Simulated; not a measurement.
## Zr: one input, then a changed one

The geometry is COD entry 9008559, unchecked; take it as a test cell. The listed cell was then made from it by scaling, straining or moving an atom.

First run: DFT, PBE, all-electron PAW with datasets made for the crystal, scalar-relativistic.

Command: `dft run input.yaml --threads 1 --pin off --max-ram 2048MiB --backend cpu --events-out ev --progress --plain --runs-dir out` The run took 24 s on 1 thread of Arm Neoverse V1 (shared host), peak memory 0.58 GiB.

```yaml
crystal:
  lattice:
    - [-1.8281, 1.8281, 1.81]
    - [1.8281, -1.8281, 1.81]
    - [1.7919, 1.7919, -1.81]
  atoms:
    - { symbol: Zr, position: [0.0, 0.0, 0.0] }
kpoints:
  mp_grid: { grid: [16, 16, 16] }
scf:
  occupations: { method: fermi_dirac, width: 0.03 }
hamiltonian:
  xc: pbe
  pseudopotentials: { kind: all_electron, datasets: crystal }
output:
  forces: true
  stress: true
  eigenvalues: true
  efg: { contact_densities: true }
```

Result: converged; pressure -3.12 GPa; no gap on the k mesh; 7 SCF iterations.

The input is then changed:

```diff
@@ -7,5 +7,5 @@
     - { symbol: Zr, position: [0.0, 0.0, 0.0] }
 kpoints:
-  mp_grid: { grid: [16, 16, 16] }
+  mp_grid: { grid: [11, 11, 11], shift: [0.5, 0.5, 0.5] }
 scf:
   occupations: { method: fermi_dirac, width: 0.03 }
```

**Question.** What does the second run give?

**Answer.** It converged; energy at zero smearing +0.2 meV/atom from the first run; pressure -3.37 GPa; no gap on the k mesh; 8 SCF iterations.

The results part of its log:

```
SCF 1 converged in 8 iterations: F = -97927.020427 eV  dr2 = 6.67e-10
  Residual-converged pass: ⟨swp⟩=3.0  Hψ=4739  notcnv=0  max |occ|·‖R‖ = 3.7e-6 eV (tolerance 3.7e-6 eV)  dr2=6.98e-10  dr2_onsite=5.53e-10  max |Δocc| = 5.2e-10
  greatest PAW one-centre occupation: 0.996 electrons in one spin orbital (limit 2), on the Zr atom at site 0 (counted from 0), in its partial waves of l = 0
SCF converged after 8 iterations
Free energy (F): -97927.020427 eV
Harris-Foulkes:  -97927.020427 eV  (|F-HF|=2.91e-10)
Internal energy: -97927.014336 eV  (E = F + TS)
E sigma→0 (E₀):  -97927.017381 eV
Entropy (-TS):   -0.006091 eV (-6.091 meV/atom)
Past the cutoff: the bands carry plane waves up to 1.75 times it, of which those up to 1.5 times it add -0.000277 eV an atom, each by itself; the spheres take 0.000178 eV an atom off the energy for waves past 1.75 times it
By the cutoff:   a pressure is off by up to 0.005 GPa (1.2 times the spheres' own share and the shells' term, over an atom's volume, and 0.004 GPa: a bound that held against runs at twice the plane waves)
Past the cutoffs: a stress includes 0.0009 GPa for waves and charges beyond them, in addition to the slope of what the spheres take
In the spheres:  the bands' charges fall short by 2.2e-6 e at most (sound up to 1e-3)
Fermi energy:    15.173908 eV
--- Per-component energies (eV) ---
  The terms above E_closure are by the made datasets' own strengths, without shells solved beside the bands.
--- Forces (eV/Å), atoms counted from 1 ---
  atom   1  Zr     0.00000000    -0.00000000     0.00000000
  max |Σ_I F_I| component: 3.08e-33 eV/Å
--- Stress (GPa, compression-positive) ---
       -3.330939       0.680200       0.000000
        0.680200      -3.330939       0.000000
        0.000000       0.000000      -3.433759
  P = ⅓ Tr σ = -3.3652 GPa (-33.652 kbar)
--- PAW observables at the nuclei: V_zz in 10²¹ V/m², potentials from the cell's mean, atoms counted from 1 ---
  atom   1  Zr V_zz =    -0.948876   η = 0.8280   by run symmetry: allowed
            electrostatic potential = -5927.866285 V   contact ρ = 490601.143372 e/Å³
--- Band table (eV; the first three rows and the last of 216) ---
  k-point 0: bands = ["-33.3363", "-11.0158", "-10.9268", "-10.9040", "10.2404", "16.0244", "16.1532", "16.6757", "18.5000"]
  k-point 1: bands = ["-33.3058", "-11.2137", "-10.9731", "-10.9282", "10.9833", "15.6696", "15.7556", "17.5154", "18.1598"]
  k-point 2: bands = ["-33.2655", "-11.4548", "-11.0722", "-10.9301", "11.9256", "15.1624", "15.4251", "18.2409", "18.7827"]
  k-point 215: bands = ["-33.1122", "-11.5556", "-11.5272", "-11.4953", "12.7034", "12.7083", "20.5314", "20.6729", "20.8225"]
```
